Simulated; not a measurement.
Starting structure, (001) slab as cut from the bulk (Sr₂IN, R-3m (No. 166), (0 0 1) face):

```
CELL_PARAMETERS angstrom
4.01564 0.00000 0.00000
-2.00782 3.47765 0.00000
0.00000 0.00000 29.17963
ATOMIC_POSITIONS crystal
Sr 0.00000 0.00000 0.25703
I 0.66667 0.33333 0.34475
Sr 0.33333 0.66667 0.43248
N 0.00000 0.00000 0.47749
Sr 0.66667 0.33333 0.52251
I 0.33333 0.66667 0.61023
Sr 0.00000 0.00000 0.69796
N 0.66667 0.33333 0.74297
```

Theory: DFT r2SCAN, scalar-relativistic, plane waves, PAW. Cutoff 500 eV; k points 9×9×1 on the computed 8-atom cell (Γ-centred); Gaussian smearing, width 0.05 eV; no spin polarisation. A dipole correction removes the field between periodic images along c.

All atoms are free. The cell is fixed. Force threshold 0.02 eV/Å.

```
step E − E_final (eV) largest force (eV/Å)
   1             1.132                 2.368
   2             0.399                 1.371
   3             0.116                 0.459
   4             0.053                 0.323
   5             0.014                 0.204
   6             0.008                 0.152
   7             0.011                 0.160
   8             0.000                 0.010
```

Q: What is the final structure?

A:
```
CELL_PARAMETERS angstrom
4.01564 0.00000 0.00000
-2.00782 3.47765 0.00000
0.00000 0.00000 29.17963
ATOMIC_POSITIONS crystal
Sr 0.00000 0.00000 0.26030
I 0.66667 0.33333 0.34378
Sr 0.33333 0.66667 0.43893
N 0.00000 0.00000 0.47891
Sr 0.66667 0.33333 0.52964
I 0.33333 0.66667 0.61038
Sr 0.00000 0.00000 0.70769
N 0.66667 0.33333 0.71578
```

Spin polarisation was left out, and a magnetic state may lie lower.

Wall times: r2SCAN cell relaxation (4 atoms), 2.4 min on one thread of Intel Xeon Platinum 8259CL (Skylake/Cascade Lake); r2SCAN relaxation (8 atoms), 7.7 min on one thread (processor not recorded). Launch command of the longer: `dft run input.yaml --threads 1 --pin off --max-ram 3072MiB --backend cpu --events-out ev --progress --plain --runs-dir out`. This isn't a like-for-like benchmark. Some hosts were shared, and the program was a development build.
